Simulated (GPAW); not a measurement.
# CrN (P4/nmm) in GPAW: band structure with r2SCAN

Aim: the band structure of CrN with r2SCAN.

Everything below comes from runs of GPAW 26.7.0. Logs are shortened: lines on timing, memory, paths and dates and some standing lists are left out, and cuts for length are marked. The log counts tension as positive stress, the text compression.

### Step 1. Starting point

It takes space group P4/nmm (No. 129, tetragonal). Conventional cell: a = 2.932 Å, b = 2.932 Å, c = 4.135 Å, α = 90.00°, β = 90.00°, γ = 90.00°. Cr (site symmetry 4mm) is surrounded by 6 N at 2.05 to 2.09 Å. Around N (site symmetry 4mm) lie 6 Cr at 2.05 to 2.09 Å.

The cell is a database's computed one.

### Step 2. Band structure, r2SCAN, collinear spin, ferromagnetic start

Input file run.py:

```python
from ase import Atoms
from ase.dft.bandgap import bandgap
from ase.io import write
from ase.units import GPa
from gpaw import GPAW, PW

atoms = Atoms(['Cr', 'Cr', 'N', 'N'],
              cell=[[2.9323028812, 0.0, 0.0],
                    [0.0, 2.9323028812, 0.0],
                    [0.0, 0.0, 4.134653]],
              scaled_positions=[[0.5, 0.0, 0.26988],
                                [0.0, 0.5, 0.73012],
                                [0.0, 0.5, 0.234995],
                                [0.5, 0.0, 0.765005]],
              pbc=True)
atoms.set_initial_magnetic_moments([3.0, 3.0, 0.0, 0.0])

calc = GPAW(mode=PW(800),
            xc='MGGA_X_R2SCAN+MGGA_C_R2SCAN',
            kpts={'size': (6, 6, 4), 'gamma': True},
            occupations={'name': 'fermi-dirac', 'width': 0.05},
            nbands=25,
            convergence={'density': 1e-05, 'energy': 1e-05},
            maxiter=150,
            txt='gpaw.txt')
atoms.calc = calc
energy = atoms.get_potential_energy()
forces = atoms.get_forces()
stress = atoms.get_stress()
calc.write('gs.gpw')
write('result.traj', atoms)
print(f'Energy: {energy:.6f} eV')
print('Forces (eV/A):')
print(forces.round(4))
print('Stress (GPa):', (stress / GPa).round(3))
print('Moments:', calc.get_magnetic_moments().round(3))
print('Fermi level:', round(calc.get_fermi_level(), 4), 'eV')
print(f'Gap: {bandgap(calc)[0]:.4f} eV, direct: {bandgap(calc, direct=True)[0]:.4f} eV')

path = atoms.cell.bandpath('GXMGZRAZ,XR,MA', npoints=60, eps=1e-4)
bs_calc = calc.fixed_density(kpts=path, symmetry='off', nbands=37,
                             convergence={'bands': 'CBM+6.0', 'eigenstates': 1e-6}, txt='bands.txt')
bs = bs_calc.band_structure()
bs.write('bs.json')
print(f'Gap on the path: {bandgap(bs_calc)[0]:.4f} eV')
```

Potentials or basis: GPAW PAW data sets (gpaw-data 1.2.1), pw.

The run is started by

```console
OMP_NUM_THREADS=1 python run.py
```

gpaw.txt:

```text
__  _  _
 | _ |_)|_||  |
 |__||  | ||/\| - 26.7.0

Input parameters:
  mode=PW(ecut=800.0),
  convergence={'density': 1e-05, 'energy': 1e-05},
  kpts=MonkhorstPack(size=(6, 6, 4), gamma=True),
  maxiter=150,
  nbands=25,
  occupations=Occupations(name='fermi-dirac', width=0.05),
  xc=XC(name='MGGA_X_R2SCAN+MGGA_C_R2SCAN')

Diagonalizing LCAO Hamiltonian
Converting LCAO to pw mode
   .------.
  /|      |
 *Cr      |
 | | N    |
 | |      |
 |N.------.
 |/  Cr  /
 *------*

Atoms  # Å, Bohr magnetons
|   | symbol |        x |        y |        z |    initial magnetic moments |
|---|--------|----------|----------|----------|-----------------------------|
| 0 |     Cr | 1.466151 | 0.000000 | 1.115860 | ( 0.0000,  0.0000,  3.0000) |
| 1 |     Cr | 0.000000 | 1.466151 | 3.018793 | ( 0.0000,  0.0000,  3.0000) |
| 2 |      N | 0.000000 | 1.466151 | 0.971623 | ( 0.0000,  0.0000,  0.0000) |
| 3 |      N | 1.466151 | 0.000000 | 3.163030 | ( 0.0000,  0.0000,  0.0000) |

Unit cell  # Å
| periodic |        x |        y |        z |  lengths |    angles |
|----------|----------|----------|----------|----------|-----------|
|      yes | 2.932303 | 0.000000 | 0.000000 | 2.932303 | 90.000000 |
|      yes | 0.000000 | 2.932303 | 0.000000 | 2.932303 | 90.000000 |
|      yes | 0.000000 | 0.000000 | 4.134653 | 4.134653 | 90.000000 |

Number of symmetries: 8
Symmetry operations  # r_c * U_cc + t_c -> r_c
|   | kind |            matrix            |
|---|------|------------------------------|
| 0 |  E   |  1, 0, 0,  0, 1, 0,  0, 0, 1 |
| 1 |  σ   |  1, 0, 0,  0,-1, 0,  0, 0, 1 |
| 2 |  C2  |  0, 1, 0,  1, 0, 0,  0, 0,-1 |
| 3 |  S4  |  0, 1, 0, -1, 0, 0,  0, 0,-1 |
| 4 |  S4  |  0,-1, 0,  1, 0, 0,  0, 0,-1 |
| 5 |  C2  |  0,-1, 0, -1, 0, 0,  0, 0,-1 |
| 6 |  σ   | -1, 0, 0,  0, 1, 0,  0, 0, 1 |
| 7 |  C2  | -1, 0, 0,  0,-1, 0,  0, 0, 1 |

BZ-sampling:
  Number of BZ points: 144
  Number of IBZ points: 30

  Monkhorst-Pack size: [6, 6, 4]
  Monkhorst-Pack shift: [0.08333333333333333, 0.08333333333333333, 0.125]

K-points  # in reciprocal-cell coordinates
|     |                                coordinates |     weight |
|-----|--------------------------------------------|------------|
|   0 | (  0.00000000,   0.00000000,   0.00000000) | 0.00694444 |
|   1 | (  0.00000000,   0.00000000,   0.25000000) | 0.01388889 |
|   2 | (  0.00000000,   0.00000000,   0.50000000) | 0.00694444 |
|   3 | (  0.16666667,   0.00000000,   0.00000000) | 0.02777778 |
|   4 | (  0.16666667,   0.00000000,   0.25000000) | 0.05555556 |
|   5 | (  0.16666667,   0.00000000,   0.50000000) | 0.02777778 |
|   6 | (  0.16666667,   0.16666667,   0.00000000) | 0.02777778 |
|   7 | (  0.16666667,   0.16666667,   0.25000000) | 0.05555556 |
|   8 | (  0.16666667,   0.16666667,   0.50000000) | 0.02777778 |
|   9 | (  0.33333333,   0.00000000,   0.00000000) | 0.02777778 |
| ... |                                            |            |
|  29 | (  0.50000000,   0.50000000,   0.50000000) | 0.00694444 |

Plane wave coefficients: 1868
Cutoff: 800.0 eV

Spin-components: 2 (collinear spins)
Bands:           25
Projectors:      22
Spin-degeneracy: 1
Datatype:        complex128

Parallelization:
  kpt:    1
  domain: 1
  band:   1

Density:
  Valence electrons: 22.0
  Components: 2
  Grid points: [20 20 27]
  Charge: 0.0  # |e|

Potential:
  Grid points: [20 20 27]

species:
  Cr:
    name:    Chromium
    Z:       24.0
    valence: 6
    core:    18
    charge:  0.0  # [|e|]
    compensation charges:
      type: gauss
      rc: 0.35  # [Å]
      lmax: 2
    cutoffs:
      filter: 2.14  # [Å]
      core: 3.04  # [Å]
    projectors
    | kind |    occ | energy [eV] | rcut [Å] |
    |------|--------|-------------|----------|
    |   4s |  1.000 |      -4.007 |    1.164 |
    |   4p |  0.000 |      -0.989 |    1.217 |
    |   3d |  5.000 |      -2.913 |    1.111 |
    |    s |        |      23.205 |    1.164 |
    |    p |        |      26.223 |    1.217 |
    |    d |        |      24.299 |    1.111 |

    Using partial waves for Cr as LCAO basis

  N:
    name:    Nitrogen
    Z:       7.0
    valence: 5
    core:    2
    charge:  0.0  # [|e|]
    compensation charges:
      type: gauss
      rc: 0.18  # [Å]
      lmax: 2
    cutoffs:
      filter: 1.11  # [Å]
      core: 0.96  # [Å]
    projectors
    | kind |    occ | energy [eV] | rcut [Å] |
    |------|--------|-------------|----------|
    |   2s |  2.000 |     -18.583 |    0.603 |
    |   2p |  3.000 |      -7.089 |    0.529 |
    |    s |        |       8.629 |    0.603 |
    |    p |        |      20.123 |    0.529 |
    |    d |        |       0.000 |    0.577 |

    Using partial waves for N as LCAO basis

Reference energy: -60128.197908  # eV

eigensolver:
  PPCG
  Converge bands: occupied
  niter=2

density mixing:
  MSR1-Mixer
  Pratt-step length: 0.05
  Maximum mixing coefficient: 0.75
  Old densities: 10
  SVD Regularization: 0.005
  Good broyden scale: 1.0
  Trust region scale: 1.0
  Backstep threshold: 4.0
  History deletion threshold: 6.0
  Fourier metric: weight=20.0, sigma=0.015

occupation numbers:
  Fermi-Dirac:
    width: 0.0500  # eV

poisson solver:
  ecut: 6400.0  # eV

xc functional:
  name: MGGA_X_R2SCAN+MGGA_C_R2SCAN with 2 nearest neighbor stencil

convergence criteria:
- Maximum integral of absolute [dens]ity change: 1e-05 electrons / valence electron
- Maximum [total energy] change in last 3 cyles: 1e-05 eV / valence electron
- Maximum integral of absolute [eigenst]ate change: 4e-08 eV^2 / valence electron
maximum number of iterations: 150

SCF iterations
|iter     | |      energy | eigst |  dens |  magmom |
|---------|-|-------------|-------|-------|---------|
|iter:   1| |  -52.502132 | +0.14 |       |  +5.9754|
|iter:   2| |  -49.072793 | -0.84 | -0.62 |  +5.9194|
|iter:   3| |  -49.047627 | -0.84 | -0.66 |  +5.6340|
|iter:   4| |  -49.556333 | -1.77 | -0.96 |  +5.5041|
|iter:   5| |  -49.904851 | -1.69 | -1.19 |  +5.4909|
|iter:   6| |  -49.934296 | -2.44 | -1.76 |  +5.6389|
|iter:   7| |  -49.938721 | -3.61 | -2.11 |  +5.7217|
|iter:   8| |  -49.941856 | -3.44 | -2.47 |  +5.7670|
|iter:   9| |  -49.942370 | -4.42 | -2.55 |  +5.7683|
|iter:  10| |  -49.942599 | -4.54 | -2.76 |  +5.7551|
|iter:  11| |  -49.942609 | -5.67 | -3.63 |  +5.7555|
|iter:  12| |  -49.942611c| -6.71 | -3.71 |  +5.7532|
|iter:  13| |  -49.942611c| -7.35 | -4.41 |  +5.7531|
|iter:  14| |  -49.942610c| -7.88c| -4.77 |  +5.7532|
|iter:  15| |  -49.942610c| -8.42c| -5.37c|  +5.7532|

Converged in 15 steps
Energy contributions relative to reference atoms: (reference = -60128.197908)

Energy contributions:
  Kinetic:           6.633556
  Coulomb:         -13.043152
  Zero:              0.504561
  External:          0.000000
  Xc:              -44.032611
  Entropy:          -0.009926
  Spinorbit:         0.000000
  ----------------------------
  Free energy:     -49.947573
  Extrapolated:    -49.942610

dipole moment: (-14.413012, -14.413012, 0.000046)  # |e|*Ang

Total magnetic moment: (0.000000, 0.000000, 5.753158)

Local magnetic moments
|        x |        y |        z |
|----------|----------|----------|
| 0.000000 | 0.000000 | 2.667583 |  # Cr   0
| 0.000000 | 0.000000 | 2.667583 |  # Cr   1
| 0.000000 | 0.000000 | 0.008973 |  # N    2
| 0.000000 | 0.000000 | 0.008973 |  # N    3

Fermi level: 11.158
Eigenvalues  # (at kpt = [0.000, 0.000, 0.000])
| band index |      eig [eV] | occ [0-1] |      eig [eV] | occ [0-1] |
|------------|---------------|-----------|---------------|-----------|
|          0 |        -6.907 |     1.000 |        -6.775 |     1.000 |
|        ... |               |           |               |           |
|          5 |         8.025 |     1.000 |         9.886 |     1.000 |
|          6 |         8.269 |     1.000 |         9.886 |     1.000 |
|          7 |         8.411 |     1.000 |         9.924 |     1.000 |
|          8 |         8.411 |     1.000 |        10.001 |     1.000 |
|          9 |         9.512 |     1.000 |        12.303 |     0.000 |
|         10 |         9.512 |     1.000 |        12.350 |     0.000 |
|         11 |         9.802 |     1.000 |        12.350 |     0.000 |
|         12 |        10.526 |     1.000 |        12.430 |     0.000 |
|         13 |        10.597 |     1.000 |        12.447 |     0.000 |
|         14 |        10.657 |     1.000 |        13.247 |     0.000 |
|         15 |        10.657 |     1.000 |        15.127 |     0.000 |
|         16 |        11.400 |     0.008 |        15.127 |     0.000 |
|         17 |        13.293 |     0.000 |        15.184 |     0.000 |
|         18 |        17.561 |     0.000 |        18.585 |     0.000 |
|         19 |        19.653 |     0.000 |        21.901 |     0.000 |
|        ... |               |           |               |           |
|         24 |        21.018 |     0.000 |        26.245 |     0.000 |

No gap
No difference between direct/indirect transitions

Forces  # eV/Ang
|       x |       y |        z |
|---------|---------|----------|
| 0.00000 | 0.00000 | -1.62432 |  # Cr   0
| 0.00000 | 0.00000 |  1.62432 |  # Cr   1
| 0.00000 | 0.00000 |  0.60776 |  # N    2
| 0.00000 | 0.00000 | -0.60776 |  # N    3

Stress tensor  # eV/Ang^3
|         x |         y |         z |
|-----------|-----------|-----------|
| -0.052681 |  0.000000 |  0.000000 |
|  0.000000 | -0.052681 |  0.000000 |
|  0.000000 |  0.000000 | -0.042571 |

# Writing to gs.gpw (mode='')
```

Wall time 6 min (1 thread of Arm Neoverse V1, shared host); peak memory 0.49 GiB.

What came out:

| Quantity | Value |
| --- | --- |
| Free energy | -49.9476 eV |
| Pressure | 7.9 GPa |
| Largest force | 1.624 eV/Å |
| Band gap along the path | none (metal or under the smearing width) |
| Net moment | 5.75 μB per cell |
| Site moments | Cr +2.67; N +0.01 μB |

Forces in eV/Å, atoms in the order of the input:
```
Cr   0.000  0.000 -1.624
Cr   0.000  0.000  1.624
N    0.000  0.000  0.608
N    0.000  0.000 -0.608
```

Stress tensor (GPa, compression positive):
```
8.44 0.00 0.00
0.00 8.44 0.00
0.00 0.00 6.82
```

Levels at the corners of the path, in eV from the Fermi level:
Spin up:
| point | band 11 | band 12 | band 13 | band 14 | band 15 | band 16 | band 17 | band 18 |
| --- | --- | --- | --- | --- | --- | --- | --- | --- |
| Γ | -1.65 | -1.36 | -0.63 | -0.56 | -0.50 | -0.50 | 0.24 | 2.13 |
| X | -0.92 | -0.92 | -0.12 | -0.12 | 1.59 | 1.59 | 4.64 | 4.64 |
| M | -1.02 | -1.02 | -0.65 | -0.65 | 0.18 | 0.18 | 2.20 | 2.20 |
| Γ | -1.65 | -1.36 | -0.63 | -0.56 | -0.50 | -0.50 | 0.24 | 2.13 |
| Z | -0.62 | -0.62 | -0.37 | -0.04 | 0.33 | 0.33 | 1.98 | 3.20 |
| R | -1.16 | -1.16 | -0.24 | -0.24 | 4.73 | 4.73 | 4.74 | 4.74 |
| A | -1.01 | -1.01 | -0.28 | -0.28 | 1.56 | 1.56 | 2.62 | 2.62 |
| Z | -0.62 | -0.62 | -0.37 | -0.04 | 0.33 | 0.33 | 1.98 | 3.20 |
| X | -0.92 | -0.92 | -0.12 | -0.12 | 1.59 | 1.59 | 4.64 | 4.64 |
| R | -1.16 | -1.16 | -0.24 | -0.24 | 4.73 | 4.73 | 4.74 | 4.74 |
| M | -1.02 | -1.02 | -0.65 | -0.65 | 0.18 | 0.18 | 2.20 | 2.20 |
| A | -1.01 | -1.01 | -0.28 | -0.28 | 1.56 | 1.56 | 2.62 | 2.62 |
Spin down:
```
point  band 6  band 7  band 8  band 9  band 10  band 11
    Γ   -1.27   -1.27   -1.23   -1.16     1.15     1.19
    X   -4.50   -4.45   -4.45    2.60     2.60     2.81
    M   -2.90   -2.86   -2.86   -1.12    -1.12     2.08
    Γ   -1.27   -1.27   -1.23   -1.16     1.15     1.19
    Z   -2.87   -2.29   -2.29   -0.38     0.27     1.43
    R   -4.70   -4.67   -4.67    3.20     3.20     3.22
    A   -4.98   -4.87   -4.87    1.78     1.78     3.40
    Z   -2.87   -2.29   -2.29   -0.38     0.27     1.43
    X   -4.50   -4.45   -4.45    2.60     2.60     2.81
    R   -4.70   -4.67   -4.67    3.20     3.20     3.22
    M   -2.90   -2.86   -2.86   -1.12    -1.12     2.08
    A   -4.98   -4.87   -4.87    1.78     1.78     3.40
```

Caveat: the k mesh is coarse (spacing up to 0.38 Å⁻¹), so the values aren't converged; the PAW data sets were made with another functional, which shifts forces and pressure a little; only a ferromagnetic start was run, and an antiferromagnetic order may lie lower in energy.
